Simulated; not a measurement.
# Calculated ²⁵Mg NMR of the central transition for SrCaMgSi2O7

Cell: a Materials Project structure (computed, not necessarily an observed phase).

```cif
data_structure
_symmetry_space_group_name_H-M 'P 1'
_symmetry_Int_Tables_number 1
_cell_length_a 5.1275
_cell_length_b 8.0281
_cell_length_c 8.0147
_cell_angle_alpha 90.000
_cell_angle_beta 91.229
_cell_angle_gamma 90.000
_cell_volume 329.84
loop_
_atom_site_label
_atom_site_type_symbol
_atom_site_fract_x
_atom_site_fract_y
_atom_site_fract_z
_atom_site_occupancy
Sr1 Sr 0.48974 0.16309 0.91440 1
Sr2 Sr 0.51026 0.66309 0.08560 1
Ca3 Ca 0.49867 0.82562 0.57972 1
Ca4 Ca 0.50133 0.32562 0.42028 1
Mg5 Mg 0.99962 0.50116 0.74764 1
Mg6 Mg 0.00038 0.00116 0.25236 1
Si7 Si 0.05885 0.36057 0.11806 1
Si8 Si 0.94115 0.86057 0.88194 1
Si9 Si 0.06593 0.64012 0.39726 1
Si10 Si 0.93407 0.14012 0.60274 1
O11 O 0.82500 0.99784 0.73938 1
O12 O 0.17500 0.49784 0.26061 1
O13 O 0.19409 0.42063 0.94438 1
O14 O 0.80591 0.92063 0.05562 1
O15 O 0.22094 0.58380 0.56994 1
O16 O 0.77906 0.08380 0.43006 1
O17 O 0.79228 0.31369 0.66092 1
O18 O 0.20772 0.81369 0.33908 1
O19 O 0.79082 0.68893 0.82345 1
O20 O 0.20918 0.18893 0.17655 1
O21 O 0.74360 0.36077 0.11759 1
O22 O 0.25640 0.86077 0.88241 1
O23 O 0.75096 0.64378 0.39937 1
O24 O 0.24904 0.14378 0.60063 1
```

Sites (sets of like atoms) are named by element and the number of their first atom in this list.

Method: Kohn–Sham DFT, PBE, plane waves and PAW, scalar-relativistic, 420 eV cutoff, Γ-centred 4×3×3 k-points, Fermi–Dirac smearing 0.02 eV.

²⁵Mg has I = 5/2 and Q = 199.4 mb (Pyykkö 2018); at 18.8 T its Larmor frequency is ν₀ = 49.0 MHz. Only the quadrupole interaction is simulated: positions count from each site's isotropic chemical shift, and shift anisotropy, dipolar and J coupling are left out.

Simulated pattern of one Mg site (static powder, Gaussian broadening 0.7 kHz):

```json
{"offset (kHz)": "-11.25", "height": "0"}
{"offset (kHz)": "-10.67", "height": "9"}
{"offset (kHz)": "-10.10", "height": "61"}
{"offset (kHz)": "-9.52", "height": "100"}
{"offset (kHz)": "-8.94", "height": "77"}
{"offset (kHz)": "-8.36", "height": "57"}
{"offset (kHz)": "-7.78", "height": "48"}
{"offset (kHz)": "-7.20", "height": "43"}
{"offset (kHz)": "-6.62", "height": "40"}
{"offset (kHz)": "-6.04", "height": "37"}
{"offset (kHz)": "-5.46", "height": "35"}
{"offset (kHz)": "-4.89", "height": "34"}
{"offset (kHz)": "-4.31", "height": "33"}
{"offset (kHz)": "-3.73", "height": "32"}
{"offset (kHz)": "-3.15", "height": "31"}
{"offset (kHz)": "-2.57", "height": "31"}
{"offset (kHz)": "-1.99", "height": "31"}
{"offset (kHz)": "-1.41", "height": "30"}
{"offset (kHz)": "-0.83", "height": "30"}
{"offset (kHz)": "-0.26", "height": "29"}
{"offset (kHz)": "0.32", "height": "25"}
{"offset (kHz)": "0.90", "height": "24"}
{"offset (kHz)": "1.48", "height": "26"}
{"offset (kHz)": "2.06", "height": "27"}
{"offset (kHz)": "2.64", "height": "29"}
{"offset (kHz)": "3.22", "height": "32"}
{"offset (kHz)": "3.80", "height": "37"}
{"offset (kHz)": "4.37", "height": "46"}
{"offset (kHz)": "4.95", "height": "68"}
{"offset (kHz)": "5.53", "height": "68"}
{"offset (kHz)": "6.11", "height": "12"}
{"offset (kHz)": "6.69", "height": "0"}
```

(1) Which |C_Q| and η does the pattern imply?

Results:

(1) The pattern spans 16.0 kHz before broadening and its centre of gravity is at -2.96 kHz, which fixes P_Q; the places of the horns and steps fix η. That gives P_Q = 4.92 MHz, |C_Q| = 4.92 MHz and η = 0.04. The sign of C_Q can't be read from the pattern.

Hardware: 1 thread of Intel Xeon 6975P-C (Granite Rapids) (x86_64; 16 cores open to the job, memory cap 2.5 GiB, no GPU), a shared host with a load of 0.4 a core. Wall time 42 s, CPU time 42 s, peak memory 0.77 GiB.
